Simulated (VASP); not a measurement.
The system is BaGaGeH.

```
Ba Ge Ga H
1.0
     4.33440    0.00000    0.00000
    -2.16720    3.75370    0.00000
     0.00000    0.00000    5.18950
Ba Ge Ga H
1 1 1 1
Direct
  0.00000 0.00000 0.00000
  0.33333 0.66667 0.44370
  0.66667 0.33333 0.54320
  0.66667 0.33333 0.87300
```

| Quantity | Value |
| --- | --- |
| Program | VASP 6.6.1 |
| Task | single point |
| Functional | PBE |
| Potentials or basis | VASP PAW PBE potentials, release 64 (Ba_sv, Ge_d, Ga_d, H) |
| Cutoff | 520 eV |
| k mesh | 7 × 7 × 5 |
| Occupations | fermi-dirac, width 0.05 eV |
| Spin | no spin polarisation |

On this cell: pressure 1.8 GPa; largest force 0.166 eV/Å; band gap on the k mesh 0.53 eV, direct.

The same run follows on a disturbed copy (atoms moved at random, drawn with an rms of 0.05 Å):

```xyz
4
Lattice="4.3344 0.0000 0.0000 -2.1672 3.7537 0.0000 0.0000 0.0000 5.1895" Properties=species:S:1:pos:R:3 pbc="T T T"
Ba    0.0300   -0.0227    0.0011
Ge   -0.0105    2.5051    2.3143
Ga    2.1685    1.2603    2.8085
H     2.1617    1.2776    4.5512
```

What does the disturbed cell give?

The energy moves by +1.2 meV/atom; pressure 1.7 GPa; largest force 0.209 eV/Å; band gap on the k mesh 0.49 eV, direct.

Forces on the atoms (eV/Å):
```
Ba  -0.124  0.147 -0.081
Ge   0.121  0.034 -0.038
Ga  -0.048 -0.074  0.097
H    0.051 -0.107  0.021
```

Stress tensor (GPa, compression positive):
```
 1.73  0.19 -0.05
 0.19  2.03 -0.01
-0.05 -0.01  1.39
```

Caveats: spin-orbit coupling is left out, which moves the levels of the heavy elements; an odd mesh through Γ misses points on the zone boundary, where band edges often lie.

Of two timed runs behind this (PBE single point; inputs of 4 atoms), the shorter needed 34 s of wall time and the longer 2.5 min, on one MPI rank of AMD EPYC 9R45 (Zen 5). Launch command: `mpirun -np 1 vasp_std > vasp.out`. The hosts were shared with other jobs.
